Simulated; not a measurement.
HBr on a (110) slab of ZrO$_{2}$ (Fm-3m (No. 225)), 4 planes, outer planes ZrO2 (top) and ZrO2 (bottom), 1 a cell of 36.6 Å², relaxed and still whole (its atoms last):

```
CELL_PARAMETERS angstrom
7.19490 0.00000 0.00000
0.00000 5.08756 0.00000
0.00000 0.00000 23.39618
ATOMIC_POSITIONS crystal
Zr 0.25000 0.50000 0.34194
Zr 0.75000 0.50000 0.34194
O 0.50000 0.75000 0.34194
O 0.00000 0.75000 0.34194
O 0.50000 0.25000 0.34194
O 0.00000 0.25000 0.34194
Zr 0.50000 0.00000 0.41882
Zr 0.00000 0.00000 0.41882
O 0.75000 0.25000 0.41882
O 0.25000 0.25000 0.41882
O 0.75000 0.75000 0.41882
O 0.25000 0.75000 0.41882
Zr 0.74956 0.49889 0.50400
Zr 0.25025 0.49949 0.50429
O 0.99857 0.74657 0.49777
O 0.50153 0.74316 0.49698
O 0.00151 0.25111 0.49614
O 0.49839 0.24742 0.49840
Zr 0.00009 0.00451 0.56441
Zr 0.50200 0.99315 0.56577
O 0.24218 0.24584 0.57653
O 0.75612 0.24381 0.57475
O 0.25310 0.76109 0.57487
O 0.74672 0.75974 0.57647
Br 0.43516 0.16623 0.68818
H 0.57610 0.04809 0.72368
```

These are results of an electronic-structure code, DFT PBE+D3(BJ), scalar-relativistic, plane waves, PAW, not measurements. Cutoff 420 eV; k points 2×3×1 on the computed 26-atom cell (Γ-centred); Gaussian smearing, width 0.05 eV; no spin polarisation. The cell repeats along c with a dipole correction in the vacuum.

It binds with 0.44 eV a molecule against the clean slab and the free molecule (no zero-point or thermal terms); its shortest contact is Br–O 2.99 Å. Take first-order desorption with no barrier to adsorption, no reaction on the face and an assumed prefactor of 10^13 s⁻¹.

Question: How long does a molecule stay at 473 K?

Answer: τ = ν⁻¹·exp(E/k_BT) with k_BT = 0.0408 eV: E/k_BT = 10.8, so τ ≈ 5×10^-9 s. At about one hit a site a second (10⁻⁶ mbar) the coverage is near τ × 1 s⁻¹, so a layer needs roughly 2×10^2 mbar.

Question: Where does its peak lie in a desorption experiment heated at 2 K/s?

Answer: The peak obeys E/(k_B·T_p²) = (ν/β)·exp(−E/k_BT_p). Solving gives T_p ≈ 165 K (E/k_BT_p = 30.9). An error of 0.1 eV in E moves it by about 38 K, and larger molecules have larger prefactors, which lowers it.

Question: Another start (random tilt) ends as Br + H with E_ads = -2.28 eV (negative is bound). What does this add?

Answer: The reacted state lies 1.85 eV below the whole molecule, and a relaxation reached it with no barrier from that start. The whole molecule may then be a precursor, and τ and T_p above hold only if it doesn't react first.

The reference crystal is the fluorite-type form of ZrO2, which isn't its usual structure.

Wall time of the runs, where recorded: PBE+D3(BJ) cell relaxation (3 atoms), 1.8 s; PBE+D3(BJ) single point (3 runs, 2 to 26 atoms), 0.64 to 6 s each; PBE+D3(BJ) relaxation (5 runs, 2 to 26 atoms), 13 s to 2.5 min each. They ran on 4 threads of various AMD EPYC and Intel Xeon processors. Launch command of the longest: `dft run input.yaml --threads 4 --pin off --max-ram 10240MiB --backend cpu --events-out ev --progress --plain --runs-dir out`. This isn't a like-for-like benchmark. The hosts were shared, so the times are rough. The program was a development build.
